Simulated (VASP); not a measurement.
# CaH2O2 (Portlandite) (P-3m1) in VASP: notebook

One crystal, CaH2O2 (Portlandite), is run at these levels: PBE, PBEsol; tasks: equation of state.

Everything below comes from runs of VASP 6.6.1. Logs are shortened: lines on timing, memory, paths and dates and some standing lists are left out, and cuts for length are marked.

**1. The crystal as given**

It takes space group P-3m1 (No. 164, trigonal). Conventional cell: a = 3.589 Å, b = 3.589 Å, c = 4.911 Å, α = 90.00°, β = 90.00°, γ = 120.00°. Ca (site symmetry -3m) has 6 O at 2.37 Å as nearest neighbours. Around O (site symmetry 3m) lie 1 H at 0.95 Å. H (site symmetry 3m) is surrounded by 1 O at 0.95 Å.

**2. Equation of state, PBE, 10.30 Å³/atom (volume scaled by 0.94)**

File INCAR:

```
  PREC = Accurate
  ENCUT = 520
  EDIFF = 1E-7
  ISMEAR = -1
  SIGMA = 0.05
  LREAL = False
  LASPH = True
  NELM = 80
  ALGO = Normal
  ISIF = 2
  LWAVE = False
  LCHARG = False
  GGA = PE
  NBANDS = 20
```

File KPOINTS:

```
regular mesh
0
Gamma
  9 9 6
```

File POSCAR:

```
CaH2O2
1.0
    3.5157345442      0.0000000000      0.0000000000
   -1.7578672721      3.0447154282      0.0000000000
    0.0000000000      0.0000000000      4.8107473799
Ca O H
1 2 2
Direct
    0.0000000000      0.0000000000      0.0000000000
    0.6666666667      0.3333333333      0.2341000000
    0.3333333333      0.6666666667      0.7659000000
    0.6666666667      0.3333333333      0.4285000000
    0.3333333333      0.6666666667      0.5715000000
```

Potentials or basis: VASP PAW PBE potentials, release 64 (Ca_sv, O, H).

On the command line:

```
$ cat potpaw_PBE.64/Ca_sv/POTCAR potpaw_PBE.64/O/POTCAR potpaw_PBE.64/H/POTCAR > POTCAR
$ mpirun -np 1 vasp_std > vasp.out
```

OUTCAR:

```text
PREC = Accurate
   ENCUT = 520
   EDIFF = 1E-7
   ISMEAR = -1
   LREAL = False
   LASPH = True
   NELM = 80
   ISIF = 2
   GGA = PE

 ion  position               nearest neighbor table
   1  0.000  0.000  0.000-   2 2.32   3 2.32   3 2.32   2 2.32   2 2.32   3 2.32
   2  0.667  0.333  0.234-   4 0.94   1 2.32   1 2.32   1 2.32
   3  0.333  0.667  0.766-   5 0.94   1 2.32   1 2.32   1 2.32
   4  0.667  0.333  0.428-   2 0.94
   5  0.333  0.667  0.572-   3 0.94

  LATTYP: Found a hexagonal cell.
 ALAT       =     3.5157345442
 C/A-ratio  =     1.3683477292

  Lattice vectors:

 A1 = (   3.5157345442,   0.0000000000,   0.0000000000)
 A2 = (  -1.7578672721,   3.0447154282,   0.0000000000)
 A3 = (   0.0000000000,   0.0000000000,   4.8107473799)

Analysis of symmetry for initial positions (statically):
=====================================================================
 Subroutine PRICEL returns:
 Original cell was already a primitive cell.

 Routine SETGRP: Setting up the symmetry group for a
 hexagonal supercell.

 Subroutine GETGRP returns: Found 12 space group operations
 (whereof 12 operations were pure point group operations)
 out of a pool of 24 trial point group operations.

The static configuration has the point symmetry D_3d.

Analysis of symmetry for dynamics (positions and initial velocities):
=====================================================================
 Subroutine PRICEL returns:
 Original cell was already a primitive cell.

 Routine SETGRP: Setting up the symmetry group for a
 hexagonal supercell.

 Subroutine GETGRP returns: Found 12 space group operations
 (whereof 12 operations were pure point group operations)
 out of a pool of 24 trial point group operations.

The dynamic configuration has the point symmetry D_3d.

 Subroutine INISYM returns: Found 12 space group operations
 (whereof 12 operations are pure point group operations),
 and found     1 'primitive' translations

----------------------------------------------------------------------------------------

                                     Primitive cell

  volume of cell :      51.4962

  direct lattice vectors                    reciprocal lattice vectors
     3.515734544  0.000000000  0.000000000     0.284435582  0.164218960  0.000000000
    -1.757867272  3.044715428  0.000000000     0.000000000  0.328437919  0.000000000
     0.000000000  0.000000000  4.810747380     0.000000000  0.000000000  0.207867909

  length of vectors
     3.515734544  3.515734544  4.810747380     0.328437919  0.328437919  0.207867909

  position of ions in fractional coordinates (direct lattice)
     0.000000000  0.000000000  0.000000000
     0.666666667  0.333333333  0.234100000
     0.333333333  0.666666667  0.765900000
     0.666666667  0.333333333  0.428500000
     0.333333333  0.666666667  0.571500000

  ion indices of the primitive-cell ions
   primitive index   ion index
                 1           1
                 2           2
                 3           3
                 4           4
                 5           5

----------------------------------------------------------------------------------------

 KPOINTS: regular mesh

Automatic generation of k-mesh.
 Grid dimensions read from file:
 generate k-points for:    9    9    6

 Generating k-lattice:

  Cartesian coordinates                     Fractional coordinates (reciprocal lattice)
     0.031603954  0.018246551  0.000000000     0.111111111  0.000000000  0.000000000
     0.000000000  0.036493102  0.000000000     0.000000000  0.111111111  0.000000000
     0.000000000  0.000000000  0.034644652     0.000000000  0.000000000  0.166666667

  Length of vectors
     0.036493102  0.036493102  0.034644652

  Shift w.r.t. Gamma in fractional coordinates (k-lattice)
     0.000000000  0.000000000  0.000000000

 Subroutine IBZKPT returns following result:
 ===========================================

 Found     62 irreducible k-points:

 Following reciprocal coordinates:
            Coordinates               Weight
  0.000000  0.000000  0.000000      1.000000
  0.111111  0.000000  0.000000      6.000000
  0.222222 -0.000000  0.000000      6.000000
  0.333333 -0.000000  0.000000      6.000000
  0.444444 -0.000000  0.000000      6.000000
  0.111111  0.111111  0.000000      6.000000
[... 42 lines left out ...]
 -0.222222 -0.444444  0.333333     12.000000
  0.333333  0.333333  0.333333      4.000000
 [... further k-points ...]
   k-points           NKPTS =     62   k-points in BZ     NKDIM =     62   number of bands    NBANDS=     20
   number of dos      NEDOS =    301   number of ions     NIONS =      5
   total plane-waves  NPLWV =  28224
   dimension x,y,z NGX =    28 NGY =   28 NGZ =   36
   dimension x,y,z NGXF=    56 NGYF=   56 NGZF=   72
   ions per type =               1   2   2
   NGX,Y,Z   is equivalent  to a cutoff of  13.24, 13.24, 12.44 a.u.
   NGXF,Y,Z  is equivalent  to a cutoff of  26.48, 26.48, 24.88 a.u.
 SYSTEM =  unknown system
   PREC   = accura    normal or accurate (medium, high low for compatibility)
   ISTART =      0    job   : 0-new  1-cont  2-samecut
   ICHARG =      2    charge: 1-file 2-atom 10-const
   ISPIN  =      1    spin polarized calculation?
   LNONCOLLINEAR =      F non collinear calculations
   LSORBIT =      F    spin-orbit coupling
   LASPH  =      T    aspherical Exc in radial PAW
   ENCUT  =  520.0 eV  38.22 Ry    6.18 a.u.   6.54  6.54  8.94*2*pi/ulx,y,z
   NELM   =     80;   NELMIN=  2; NELMDL= -5     # of ELM steps
   EDIFF  = 0.1E-06   stopping-criterion for ELM
   LREAL  =      F    real-space projection
   EDIFFG = 0.1E-05   stopping-criterion for IOM
   NSW    =      0    number of steps for IOM
   IBRION =     -1    ionic relax: 0-MD 1-quasi-New 2-CG
   NFREE  =      0    steps in history (QN), initial steepest desc. (CG)
   ISIF   =      2    stress and relaxation
   ISYM   =      2    0-nonsym 1-usesym 2-fastsym
   POTIM  = 0.5000    time-step for ionic-motion
   TEBEG  =    0.0;   TEEND  =   0.0 temperature during run
   PSTRESS=    0.0 pullay stress
   NELECT =      24.0000    total number of electrons
   NUPDOWN=      -1.0000    fix difference up-down
   EMIN   =  10.00;   EMAX   =-10.00  energy-range for DOS
   EFERMI =   0.00;   METHOD = LEGACY
   ISMEAR =    -1;   SIGMA  =   0.05  broadening in eV -4-tet -1-fermi 0-gaus
   EFERMI_NEDOS =   21; number of points for ismear=-14 and -15
   IALGO  =     38    algorithm
   IMIX   =      4    mixing-type and parameters
     AMIX     =   0.40;   BMIX     =  1.00
     AMIX_MAG =   1.60;   BMIX_MAG =  1.00
  volume/ion in A,a.u.               =      10.30        69.50
  Fermi-wavevector in a.u.,A,eV,Ry     =   1.269268  2.398569 21.919561  1.611042
  Thomas-Fermi vector in A             =   2.402319
   LORBIT       =      0    0 simple, 1 ext, 2 COOP (PROOUT), +10 PAW based schemes
   GGA     = PE    functional components
   LHFCALC =     F    Hartree Fock is set to
   AEXX    =    0.0000 exact exchange contribution
   IVDW    =     0    specifies the selected vdW correction
   LEPSILON=     F    determine dielectric tensor
   LRPA    =     F    only Hartree local field effects (RPA)
 non-spin polarized calculation
  energy-cutoff  :      520.00
  volume of cell :       51.50
 maximum number of plane-waves:      1422
 NGX is ok and might be reduce to    28
   NGX = 13   NGY = 13   NGZ = 17

 number of electron      23.9999991 magnetization

 Free energy of the ion-electron system (eV)
  ---------------------------------------------------
  ext. energy  EPLUGINS =         0.00000000
  ---------------------------------------------------
  free energy    TOTEN  =       -27.90556039 eV

  energy without entropy =      -27.90556039  energy(sigma->0) =      -27.90556039

 E-fermi :   0.9979     XC(G=0):  -9.2389

 val. band max:       -0.0451458729   @ k =   0.0000   0.0000   0.0000
 cond. band min:       4.4450508877   @ k =   0.0000   0.0000   0.0000
 fundamental gap:      4.4901967606
 Fermi energy:         0.9978500406

 k-point     1 :       0.0000    0.0000    0.0000
  band No.  band energies     occupation
      1     -36.8484      2.00000
      2     -18.6441      2.00000
      3     -17.7443      2.00000
      4     -17.7443      2.00000
      5     -17.7354      2.00000
      6     -16.2530      2.00000
[... 12 lines left out ...]
     19      10.0722      0.00000
     20      13.4891      0.00000

 k-point     2 :       0.1111    0.0000    0.0000
  band No.  band energies     occupation
      1     -36.8422      2.00000
      2     -18.5965      2.00000
      3     -18.1592      2.00000
      4     -17.7562      2.00000
      5     -17.3228      2.00000
      6     -16.3232      2.00000
[... 12 lines left out ...]
     19      10.3338      0.00000
     20      13.5532      0.00000

 k-point     3 :       0.2222   -0.0000    0.0000
  band No.  band energies     occupation
      1     -36.8267      2.00000
      2     -18.5831      2.00000
      3     -18.4018      2.00000
      4     -17.7862      2.00000
      5     -16.9908      2.00000
      6     -16.4863      2.00000
[... 12 lines left out ...]
     19      11.1249      0.00000
     20      13.6268      0.00000

 k-point     4 :       0.3333   -0.0000    0.0000
  band No.  band energies     occupation
      1     -36.8089      2.00000
      2     -18.8438      2.00000
      3     -18.2044      2.00000
      4     -17.8201      2.00000
      5     -16.9842      2.00000
      6     -16.4921      2.00000
[... 12 lines left out ...]
     19      11.3659      0.00000
     20      13.2302      0.00000

 k-point     5 :       0.4444   -0.0000    0.0000
  band No.  band energies     occupation
      1     -36.7972      2.00000
      2     -18.9947      2.00000
      3     -17.9875      2.00000
      4     -17.8420      2.00000
      5     -17.2022      2.00000
      6     -16.3770      2.00000
[... 12 lines left out ...]
     19      11.3467      0.00000
     20      13.3276      0.00000

 k-point     6 :       0.1111    0.1111    0.0000
  band No.  band energies     occupation
      1     -36.8314      2.00000
      2     -18.5094      2.00000
      3     -18.4307      2.00000
      4     -17.7859      2.00000
      5     -17.0485      2.00000
      6     -16.4469      2.00000
[... 12 lines left out ...]
     19      10.9071      0.00000
     20      13.6562      0.00000

 k-point     7 :       0.2222    0.1111    0.0000
  band No.  band energies     occupation
      1     -36.8147      2.00000
      2     -18.7093      2.00000
      3     -18.3472      2.00000
      4     -17.8395      2.00000
      5     -16.8333      2.00000
      6     -16.5841      2.00000
[... 12 lines left out ...]
     19      11.4009      0.00000
     20      13.3731      0.00000
[... 645 lines left out ...]
 k-point    36 :       0.0000    0.2222    0.3333
  band No.  band energies     occupation
      1     -36.8264      2.00000
      2     -18.6702      2.00000
      3     -18.3394      2.00000
      4     -17.7857      2.00000
      5     -16.7526      2.00000
      6     -16.7053      2.00000
[... 12 lines left out ...]
     19      10.8991      0.00000
     20      12.1213      0.00000

 k-point    37 :       0.3333   -0.0000    0.3333
  band No.  band energies     occupation
      1     -36.8087      2.00000
      2     -18.7650      2.00000
      3     -18.2950      2.00000
      4     -17.8193      2.00000
      5     -17.1125      2.00000
      6     -16.3436      2.00000
[... 12 lines left out ...]
     19      10.8376      0.00000
     20      11.6033      0.00000

 k-point    38 :       0.0000    0.3333    0.3333
  band No.  band energies     occupation
      1     -36.8087      2.00000
      2     -18.8221      2.00000
      3     -18.2337      2.00000
      4     -17.8194      2.00000
      5     -16.9926      2.00000
      6     -16.4819      2.00000
[... 12 lines left out ...]
     19      10.5294      0.00000
     20      11.9820      0.00000

 k-point    39 :       0.4444   -0.0000    0.3333
  band No.  band energies     occupation
      1     -36.7970      2.00000
      2     -18.9409      2.00000
      3     -18.0172      2.00000
      4     -17.8412      2.00000
      5     -17.3373      2.00000
      6     -16.2647      2.00000
[... 12 lines left out ...]
     19      10.8300      0.00000
     20      11.5146      0.00000

 k-point    40 :       0.0000    0.4444    0.3333
  band No.  band energies     occupation
      1     -36.7970      2.00000
      2     -18.9577      2.00000
      3     -18.0011      2.00000
      4     -17.8412      2.00000
      5     -17.2946      2.00000
      6     -16.3140      2.00000
[... 12 lines left out ...]
     19      10.5731      0.00000
     20      11.9654      0.00000

 [... further k-points ...]

------------------------ aborting loop because EDIFF is reached ----------------------------------------

  FORCE on cell =-STRESS in cart. coord.  units (eV):
  Direction    XX          YY          ZZ          XY          YZ          ZX
  --------------------------------------------------------------------------------------
  -------------------------------------------------------------------------------------
  Total        2.1189584      2.1189584      5.4101954      0.0000000      0.0000000      0.0000000
  in kB       65.9261449     65.9261449    168.3248345      0.0000000      0.0000000      0.0000000
  external PRESSURE =     100.0590414 kB  Pullay stress =       0.0000000 kB

 VOLUME and BASIS-vectors are now :
 -----------------------------------------------------------------------------
  energy-cutoff  :      520.00
  volume of cell :       51.50
      direct lattice vectors                 reciprocal lattice vectors
     3.515734544  0.000000000  0.000000000     0.284435582  0.164218960  0.000000000
    -1.757867272  3.044715428  0.000000000     0.000000000  0.328437919  0.000000000
     0.000000000  0.000000000  4.810747380     0.000000000  0.000000000  0.207867909

 POSITION                                       TOTAL-FORCE (eV/Angst)
 -----------------------------------------------------------------------------------
      0.00000      0.00000      0.00000        -0.000000      0.000000      0.000000
      1.75787      1.01491      1.12620        -0.000000      0.000000     -1.630798
     -0.00000      2.02981      3.68455         0.000000      0.000000      1.630798
      1.75787      1.01491      2.06141         0.000000      0.000000      2.102667
     -0.00000      2.02981      2.74934        -0.000000     -0.000000     -2.102667
 -----------------------------------------------------------------------------------
    total drift:                                0.000000     -0.000000      0.000000

  FREE ENERGIE OF THE ION-ELECTRON SYSTEM (eV)
  ---------------------------------------------------
  free  energy   TOTEN  =       -27.9055603944 eV

  energy  without entropy=      -27.9055603943  energy(sigma->0) =      -27.90556039
```

Run time: 44 s. Hardware: 1 thread of AMD EPYC 9R45 (Zen 5), shared host; peak memory 0.18 GiB.

What came out:

```
Free energy            : -27.9056 eV
Pressure               : 10.0 GPa
Largest force          : 2.103 eV/Å
Band gap on the k mesh : 4.49 eV, direct
```

Caveat: an odd mesh through Γ misses points on the zone boundary, where band edges often lie; forces of over 1 eV/Å show positions far from the minimum, so gaps and moduli don't describe the material at rest.

**3. Equation of state, PBE, 10.52 Å³/atom (volume scaled by 0.96)**

File INCAR:

```
SYSTEM = CaH2O2
  PREC = Accurate
  ENCUT = 520
  EDIFF = 1E-7
  ISMEAR = -1
  SIGMA = 0.05
  LREAL = .FALSE.
  LASPH = .TRUE.
  NELM = 80
  ALGO = Normal
  ISIF = 2
  LWAVE = .FALSE.
  LCHARG = .FALSE.
  GGA = PE
  NBANDS = 20
```

File KPOINTS:

```
Automatic mesh
0
G
  9 9 6
  0 0 0
```

Changes to POSCAR since step 2:

```diff
@@ -2,5 +2,5 @@
 1.0
-    3.5157345442      0.0000000000      0.0000000000
-   -1.7578672721      3.0447154282      0.0000000000
-    0.0000000000      0.0000000000      4.8107473799
+    3.5404940539      0.0000000000      0.0000000000
+   -1.7702470270      3.0661577927      0.0000000000
+    0.0000000000      0.0000000000      4.8446269988
 Ca O H
```

Potentials or basis: VASP PAW PBE potentials, release 64 (Ca_sv, O, H).

On the command line:

```
$ cat potpaw_PBE.64/Ca_sv/POTCAR potpaw_PBE.64/O/POTCAR potpaw_PBE.64/H/POTCAR > POTCAR
$ mpirun -np 1 vasp_std > vasp.out
```

Run time: 36 s. Hardware: 1 thread of AMD EPYC 9R45 (Zen 5), shared host; peak memory 0.17 GiB.

Results (log left out):

| Property | Result |
| --- | --- |
| Free energy | -27.9671 eV |
| Pressure | 7.5 GPa |
| Largest force | 1.694 eV/Å |
| Band gap on the k mesh | 4.41 eV, direct |

Caveat: an odd mesh through Γ misses points on the zone boundary, where band edges often lie; forces of over 1 eV/Å show positions far from the minimum, so gaps and moduli don't describe the material at rest.

**4. Equation of state, PBE, 10.74 Å³/atom (volume scaled by 0.98)**

File INCAR:

```
ALGO = Normal ; EDIFF = 1E-7
ENCUT = 520 ; GGA = PE
ISIF = 2 ; ISMEAR = -1
LASPH = True ; LCHARG = False
LREAL = False ; LWAVE = False
NBANDS = 20 ; NELM = 100
PREC = Accurate ; SIGMA = 0.05
```

File KPOINTS:

```
k-points
0
Gamma
  9 9 6
```

Changes to POSCAR since step 3:

```diff
@@ -2,5 +2,5 @@
 1.0
-    3.5404940539      0.0000000000      0.0000000000
-   -1.7702470270      3.0661577927      0.0000000000
-    0.0000000000      0.0000000000      4.8446269988
+    3.5649120259      0.0000000000      0.0000000000
+   -1.7824560129      3.0873043767      0.0000000000
+    0.0000000000      0.0000000000      4.8780392753
 Ca O H
```

On the command line:

```
$ cat potpaw_PBE.64/Ca_sv/POTCAR potpaw_PBE.64/O/POTCAR potpaw_PBE.64/H/POTCAR > POTCAR
$ mpirun -np 1 vasp_std > vasp.out
```

Wall time 44 s (1 thread of AMD EPYC 9R45 (Zen 5), shared host); peak memory 0.18 GiB.

It converged, with:

* Free energy: -28.0123 eV
* Pressure: 5.2 GPa
* Largest force: 1.310 eV/Å
* Band gap on the k mesh: 4.33 eV, direct

Caveat: an odd mesh through Γ misses points on the zone boundary, where band edges often lie; forces of over 1 eV/Å show positions far from the minimum, so gaps and moduli don't describe the material at rest.

**5. Equation of state, PBE, 11.18 Å³/atom (volume scaled by 1.02)**

File INCAR:

```
SYSTEM = CaH2O2
ALGO = Normal
EDIFF = 1E-7
ENCUT = 520
GGA = PE
ISIF = 2
ISMEAR = -1
LASPH = .True.
LCHARG = .False.
LREAL = .False.
LWAVE = .False.
NBANDS = 20
NELM = 100
PREC = Accurate
SIGMA = 0.05
```

File KPOINTS:

```
k-points
0
Gamma
  9 9 6
  0 0 0
```

Changes to POSCAR since step 4:

```diff
@@ -2,5 +2,5 @@
 1.0
-    3.5649120259      0.0000000000      0.0000000000
-   -1.7824560129      3.0873043767      0.0000000000
-    0.0000000000      0.0000000000      4.8780392753
+    3.6127689046      0.0000000000      0.0000000000
+   -1.8063844523      3.1287496494      0.0000000000
+    0.0000000000      0.0000000000      4.9435241266
 Ca O H
```

On the command line:

```
$ cat potpaw_PBE.64/Ca_sv/POTCAR potpaw_PBE.64/O/POTCAR potpaw_PBE.64/H/POTCAR > POTCAR
$ mpirun -np 1 vasp_std > vasp.out
```

Wall time 48 s (1 thread of AMD EPYC 9R45 (Zen 5), shared host); peak memory 0.19 GiB.

Results (log left out):

| Quantity | Value |
| --- | --- |
| Free energy | -28.0593 eV |
| Pressure | 1.3 GPa |
| Largest force | 0.651 eV/Å |
| Band gap on the k mesh | 4.17 eV, direct |

Caveat: an odd mesh through Γ misses points on the zone boundary, where band edges often lie.

(Part 1 of 2 ends here.)
